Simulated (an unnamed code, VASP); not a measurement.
# Cross-check of Sn8TeSe7 (SnSe0.9Te0.1, orthorhombic SnSe-type solid solution) between VASP and the unnamed code, part 3 of 3

Aim: how closely do two programs agree when they are given the same cell, functional and k mesh? The cell is invented: As first built, before any earlier steps moved the atoms or strained the cell (in the runner's words): 1x2x2 conventional cells of the SnSe type (32 atoms: 14 Se, 16 Sn, 2 Te); Se/Te share their sites, the best of 600 random draws by like-pair counts in two shells; start lattice of SnSe; atoms moved at random by 0.02 A. It may not be a known or stable phase. Of the first pair: The structure shown is the end of the unnamed-code relaxation below.

VASP 6.6.1 and the unnamed code.

So far. Step 3 (VASP: single point, PBEsol, relaxed cell): The run ends at a pressure of 0.03 GPa, with forces up to 0.023 eV/Å. Step 6 (VASP: single point, PBE with D3(BJ), start cell, pair 2): The run ends at a pressure of 2.03 GPa, with forces up to 2.0 eV/Å.

## 9. VASP: single point, PBE with D3(BJ), relaxed cell, pair 3

Level of this step: PBE with D3(BJ); plane waves and PAW (Se, Sn_d, Te); invented cell (VASP).

The same cell, functional, mesh and smearing now go to VASP, with its own data sets.

File INCAR:

```
SYSTEM = Sn8TeSe7
PREC = Accurate
ENCUT = 500
EDIFF = 1E-06
NELM = 120
ISMEAR = -1
SIGMA = 0.01
LREAL = Auto
ALGO = Normal
GGA = PE
IVDW = 12
NBANDS = 188
LORBIT = 11
LWAVE = .FALSE.
LCHARG = .FALSE.
ISIF = 2
ISYM = 0
LASPH = .TRUE.
GGA_COMPAT = .FALSE.
EFERMI = MIDGAP
KPAR = 4
```

File POSCAR:

```
Sn8TeSe7
1.0
   11.4960320000      0.0031230000     -0.0016470000
    0.0023000000      8.3659920000     -0.0008080000
   -0.0012860000     -0.0008560000      8.8929490000
Se Sn Te
14 16 2
Direct
    0.8575000000      0.1253700000      0.2406400000
    0.6405300000      0.3774800000      0.4876300000
    0.3581000000      0.1269900000      0.0127800000
    0.1468000000      0.3756000000      0.2624500000
    0.6440000000      0.3749000000      0.9904700000
    0.3592400000      0.1247600000      0.5098000000
    0.1440500000      0.3748700000      0.7584900000
    0.8536000000      0.6242000000      0.2383400000
    0.6423200000      0.8728100000      0.4880000000
    0.3598700000      0.6223100000      0.0131200000
    0.1428900000      0.8744100000      0.2600900000
    0.8563700000      0.6249300000      0.7422800000
    0.6411700000      0.8750300000      0.9909800000
    0.3563900000      0.6249100000      0.5103000000
    0.1177400000      0.1258100000      0.0494000000
    0.3866900000      0.3755000000      0.2996500000
    0.6176600000      0.1258000000      0.2006300000
    0.8797200000      0.3759900000      0.4505600000
    0.1198400000      0.1363500000      0.5370600000
    0.3826500000      0.3749100000      0.7994400000
    0.6073100000      0.1254800000      0.6949000000
    0.8837400000      0.3870700000      0.9637700000
    0.1206800000      0.6237800000      0.0502000000
    0.3827100000      0.8740200000      0.3001200000
    0.6136900000      0.6243200000      0.2011500000
    0.8826800000      0.8740000000      0.4513400000
    0.1166500000      0.6127100000      0.5370400000
    0.3931100000      0.8743500000      0.8058700000
    0.6177900000      0.6249000000      0.7013300000
    0.8805600000      0.8634400000      0.9637300000
    0.8604800000      0.1251700000      0.7367200000
    0.1399400000      0.8746300000      0.7640600000
```

File KPOINTS:

```
Points of the shifted mesh
8
Reciprocal
 0.2500000000  0.2500000000  0.2500000000 1
 0.2500000000  0.2500000000  0.7500000000 1
 0.2500000000  0.7500000000  0.2500000000 1
 0.2500000000  0.7500000000  0.7500000000 1
 0.7500000000  0.2500000000  0.2500000000 1
 0.7500000000  0.2500000000  0.7500000000 1
 0.7500000000  0.7500000000  0.2500000000 1
 0.7500000000  0.7500000000  0.7500000000 1
```

PAW data sets: Se, Sn_d and Te (PBE family, release 64).

Launch:

```console
$ mpirun -np 4 vasp_std
```

What it wrote:

```text
[... set-up lines as in an earlier step ...]
 entering main loop
       N       E                     dE             d eps       ncg     rms          rms(c)
DAV:   1     0.443460630458E+04    0.44346E+04   -0.13012E+05  3024   0.215E+03
DAV:   2     0.842794111818E+03   -0.35918E+04   -0.35196E+04  3008   0.646E+02
DAV:   3    -0.197828755031E+02   -0.86258E+03   -0.81622E+03  3344   0.245E+02
DAV:   4    -0.126846708356E+03   -0.10706E+03   -0.10333E+03  3576   0.789E+01
[...]
DAV:  13    -0.129617008399E+03    0.13850E-05   -0.10988E-04  3944   0.430E-02    0.139E-02
DAV:  14    -0.129617005330E+03    0.30699E-05   -0.22836E-05  4160   0.207E-02    0.544E-03
DAV:  15    -0.129617005393E+03   -0.63155E-07   -0.20970E-06  2056   0.534E-03
   1 F= -.14160070E+03 E0= -.14160070E+03  d E =0.000000E+00
```

Parts of OUTCAR (step 9):

```text
 Edisp (eV)  -11.98369

  Total       0.14592     0.06431     0.14435    -0.02546    -0.02037     0.01015
  in kB       0.27335     0.12047     0.27040    -0.04770    -0.03815     0.01902
  external pressure =        0.22 kB  Pullay stress =        0.00 kB

 POSITION                                       TOTAL-FORCE (eV/Angst)
 -----------------------------------------------------------------------------------
      9.85783      1.05132      2.13849         0.002993      0.003028     -0.007622
      7.36379      3.15958      4.33511        -0.003990     -0.001802     -0.006260
      4.11700      1.06350      0.11296         0.008949      0.000616      0.009500
      1.68814      3.14250      2.33341        -0.009009     -0.004739      0.009065
      7.40303      3.13757      8.80684        -0.006924     -0.000385     -0.008630
      4.12947      1.04443      4.53293         0.006449     -0.003062      0.006992
      1.65589      3.13596      6.74467        -0.002595     -0.002388      0.009088
      9.81414      5.22451      2.11764         0.007569      0.004785     -0.008401
      7.38551      7.30351      4.33800        -0.009848      0.000441     -0.010948
      4.13849      5.20735      0.11558         0.004424      0.002118      0.007466
      1.64434      7.31553      2.31203        -0.003207     -0.001878      0.009309
      9.84534      5.23020      6.59914         0.002872      0.002415     -0.006183
      7.37165      7.32165      8.81097        -0.005561      0.003288     -0.007904
      4.09785      5.22867      4.53698         0.007461      0.001885      0.008539
[...]
-----------------------------------------------------------------------------------
    total drift:                                0.000852     -0.002330     -0.001122

  FREE ENERGIE OF THE ION-ELECTRON SYSTEM (eV)
  ---------------------------------------------------
  free  energy   TOTEN  =      -141.6006985856 eV

  energy  without entropy=     -141.6006985856  energy(sigma->0) =     -141.60069859

[... 1 part as in an earlier step ...]

[... 2 further parts left out ...]
[key lines of the parts left out:]
E-fermi :   6.1769
```

The run ends at a pressure of 0.02 GPa, with forces up to 0.021 eV/Å.

## 10. Differences

What differs besides the data sets and the points named for the pairs above, as far as they apply: the data sets hold 480 valence electrons in the unnamed code (on its default PAW (the set named soft_2) files) and 320 in VASP. Total energies have different zeros and are not compared.

The two programs side by side:

```
              quantity  unnamed  VASP  difference
        pressure (GPa)   -0.01   0.02       -0.03
gap on the k mesh (eV)   1.494  1.485      +0.009
```

The largest component of a force difference here is 16 meV/Å. A gap on the mesh is an upper bound, since the band edges may lie between its points.

## 11. Outcome

* difference in gap on the k mesh (single point, PBEsol, relaxed cell): 0.0094 eV
* r.m.s. force difference (single point, PBEsol, relaxed cell): 9.7 meV/Å
* r.m.s. force difference (single point, PBE with D3(BJ), start cell, pair 2): 2.2 % of the r.m.s. force
* difference in gap on the k mesh (single point, PBE with D3(BJ), relaxed cell, pair 3): 0.0089 eV
* r.m.s. force difference (single point, PBE with D3(BJ), relaxed cell, pair 3): 8.3 meV/Å

**Reading.** The r.m.s. force difference is 9.7 meV/Å (single point, PBEsol, relaxed cell), within the 12 meV/Å picked in this series as the mark of a large difference. The data sets hold unlike numbers of valence electrons (480 in the unnamed code and 320 in VASP), so part of the differences may come from the potentials. 1 further pair of this series is not shown here. Such differences can come from data sets, numerical settings and the points named under the comparisons, not from the functional's error against experiment.

[Lines on the potential files, build, host, timing and source positions are cut from VASP's logs without a mark.]

[Logs are printed without paths, hosts, clocks, repeated set-up lines and the standing remarks that a program may print on its own settings, such as how far it seeks lower states.]

[Hosts, paths, dates, database ids (printed as entryN), source tags and the programs' standing remarks are cut or masked in the printed files.]

[VASP runs that did not converge can be left out without a line of their own.]
